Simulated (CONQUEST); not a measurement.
The system is Sr3SnO.

```
CELL_PARAMETERS angstrom
5.12000 0.00000 0.00000
0.00000 5.12000 0.00000
0.00000 0.00000 5.12000
ATOMIC_POSITIONS crystal
Sn 0.00000 0.00000 0.00000
Sr 0.00000 0.50000 0.50000
Sr 0.50000 0.00000 0.50000
Sr 0.50000 0.50000 0.00000
O 0.50000 0.50000 0.50000
```

Base run:

- Program: CONQUEST 1.3
- Functional: PBE
- Potentials or basis: PseudoDojo NC PBE, DZP, grid cutoff 150 Ha
- k mesh: 5 × 5 × 5
- Occupations: fermi-dirac, width 0.05 eV
- Spin: no spin polarisation

Its results: band gap on the k mesh none (metal or under the smearing width); pressure 2.0 GPa.

Task: The run is repeated on the same cell with these changes: potentials or basis from PseudoDojo NC PBE, DZP, grid cutoff 150 Ha to PseudoDojo NC PBE, SZ, grid cutoff 150 Ha. What comes out?

Result: Band gap on the k mesh 0.71 eV, direct; pressure 12.5 GPa.

Caveats: the basis of atomic orbitals isn't converged, which shifts pressures, moduli and gaps; the atomic basis is small (some runs); spin-orbit coupling is left out, which moves the levels of the heavy elements (some runs); an odd mesh through Γ misses points on the zone boundary, where band edges often lie (some runs).

Timing: of two timed runs behind this (PBE single point), the shorter needed 25 s of wall time and the longer 1.8 min, on one thread of Intel Xeon 6975P-C (Granite Rapids). Launch command: `Conquest`. The hosts were shared, so the times are rough.
